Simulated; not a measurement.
Geometry optimisation: input, command and trajectory.

```yaml
crystal:
  lattice:
    - [1.8026216118, -8.040793067, 0.0]
    - [1.8026216118, 8.040793067, 0.0]
    - [0.0, 0.0, 3.95732025]
  atoms:
    - { symbol: Sr, position: [0.6673769686, 0.3326230314, 0.25] }
    - { symbol: Sr, position: [0.3326230314, 0.6673769686, 0.75] }
    - { symbol: Cu, position: [0.9386059633, 0.0613940367, 0.25] }
    - { symbol: Cu, position: [0.0613940367, 0.9386059633, 0.75] }
    - { symbol: O, position: [0.0567051513, 0.9432948487, 0.25] }
    - { symbol: O, position: [0.9432948487, 0.0567051513, 0.75] }
    - { symbol: O, position: [0.8201637614, 0.1798362386, 0.25] }
    - { symbol: O, position: [0.1798362386, 0.8201637614, 0.75] }
basis:
  ecutwfc: 420
kpoints:
  mp_grid: { grid: [10, 10, 10] }
hamiltonian:
  xc: pbe
  hubbard: { sites: [{ species: Cu, l: d, u_eff: 4.0 }] }
scf:
  occupations: { method: gaussian, width: 0.1 }
output:
  forces: true
  stress: true
  eigenvalues: true
relax:
  adjacent_minimum: "off"
  f_tol: 0.01
  max_steps: 30
  cell: { stress_tol: 0.1, fix: [volume] }
```

```bash
dft run input.yaml --threads 2 --pin off --max-ram 5120MiB --backend cpu --events-out ev --progress --plain --runs-dir out
```

Method: DFT PBE+U, scalar-relativistic, plane waves, PAW.

The volume is held at 0.97 times that of the relaxed cell.

Of 6 frames 5 are shown, positions in Å and forces in eV/Å; the SCF threshold varies from step to step. Steps run on the plane waves of an earlier cell, with a Pulay correction in the pressure. The basis is chosen afresh for the last frame, the zero of the energies, and at times for earlier ones too; energy and pressure step there, also at an unchanged geometry.

```xyz
8
Lattice="1.8026 -8.0408 0.0000 1.8026 8.0408 0.0000 0.0000 0.0000 3.9573" Properties=species:S:1:pos:R:3:forces:R:3 pbc="T T T" step=1 free_energy_over_end_meV_per_atom=1.00 pressure_GPa=3.33
Sr    1.8026   -2.6917    0.9893    0.0000   -0.0248    0.0000
Sr    1.8026    2.6917    2.9680    0.0000    0.0248    0.0000
Cu    1.8026   -7.0535    0.9893    0.0000    0.0266    0.0000
Cu    1.8026    7.0535    2.9680    0.0000   -0.0266    0.0000
O     1.8026    7.1289    0.9893    0.0000   -0.0915    0.0000
O     1.8026   -7.1289    2.9680    0.0000    0.0915    0.0000
O     1.8026   -5.1487    0.9893    0.0000    0.1330    0.0000
O     1.8026    5.1487    2.9680    0.0000   -0.1330    0.0000
8
Lattice="1.7873 -8.0875 0.0000 1.7873 8.0875 0.0000 0.0000 0.0000 3.9682" Properties=species:S:1:pos:R:3:forces:R:3 pbc="T T T" step=2 free_energy_over_end_meV_per_atom=0.40 pressure_GPa=2.78
Sr    1.7873   -2.7215    0.9921    0.0000    0.1144    0.0000
Sr    1.7873    2.7215    2.9762    0.0000   -0.1144    0.0000
Cu    1.7873   -7.0964    0.9921    0.0000   -0.0192    0.0000
Cu    1.7873    7.0964    2.9762    0.0000    0.0192    0.0000
O     1.7873    7.1745    0.9921    0.0000   -0.1006    0.0000
O     1.7873   -7.1745    2.9762    0.0000    0.1006    0.0000
O     1.7873   -5.1863    0.9921    0.0000    0.1628    0.0000
O     1.7873    5.1863    2.9762    0.0000   -0.1628    0.0000
8
Lattice="1.7859 -8.0894 0.0000 1.7859 8.0894 0.0000 0.0000 0.0000 3.9703" Properties=species:S:1:pos:R:3:forces:R:3 pbc="T T T" step=3 free_energy_over_end_meV_per_atom=0.07 pressure_GPa=2.63
Sr    1.7859   -2.7123    0.9926    0.0000   -0.0105    0.0000
Sr    1.7859    2.7123    2.9777    0.0000    0.0105    0.0000
Cu    1.7859   -7.0947    0.9926    0.0000   -0.0071    0.0000
Cu    1.7859    7.0947    2.9777    0.0000    0.0071    0.0000
O     1.7859    7.1766    0.9926    0.0000   -0.0516    0.0000
O     1.7859   -7.1766    2.9777    0.0000    0.0516    0.0000
O     1.7859   -5.1784    0.9926    0.0000    0.0289    0.0000
O     1.7859    5.1784    2.9777    0.0000   -0.0289    0.0000
8
Lattice="1.7861 -8.0910 0.0000 1.7861 8.0910 0.0000 0.0000 0.0000 3.9690" Properties=species:S:1:pos:R:3:forces:R:3 pbc="T T T" step=4 free_energy_over_end_meV_per_atom=0.04 pressure_GPa=2.61
Sr    1.7861   -2.7135    0.9923    0.0000   -0.0096    0.0000
Sr    1.7861    2.7135    2.9768    0.0000    0.0096    0.0000
Cu    1.7861   -7.0963    0.9923    0.0000   -0.0065    0.0000
Cu    1.7861    7.0963    2.9768    0.0000    0.0065    0.0000
O     1.7861    7.1765    0.9923    0.0000   -0.0300    0.0000
O     1.7861   -7.1765    2.9768    0.0000    0.0300    0.0000
O     1.7861   -5.1787    0.9923    0.0000    0.0158    0.0000
O     1.7861    5.1787    2.9768    0.0000   -0.0158    0.0000
8
Lattice="1.7866 -8.0954 0.0000 1.7866 8.0954 0.0000 0.0000 0.0000 3.9658" Properties=species:S:1:pos:R:3:forces:R:3 pbc="T T T" step=6 free_energy_over_end_meV_per_atom=0.00 pressure_GPa=2.59
Sr    1.7866   -2.7167    0.9914    0.0000   -0.0004    0.0000
Sr    1.7866    2.7167    2.9743    0.0000    0.0004    0.0000
Cu    1.7866   -7.1011    0.9914    0.0000    0.0032    0.0000
Cu    1.7866    7.1011    2.9743    0.0000   -0.0032    0.0000
O     1.7866    7.1778    0.9914    0.0000   -0.0003    0.0000
O     1.7866   -7.1778    2.9743    0.0000    0.0003    0.0000
O     1.7866   -5.1810    0.9914    0.0000    0.0008    0.0000
O     1.7866    5.1810    2.9743    0.0000   -0.0008    0.0000
```

It took 3.3 min on 2 threads of Arm Neoverse V2, on a shared host, peak memory 1.5 GiB.

Spin polarisation was left out, and a magnetic state may lie lower.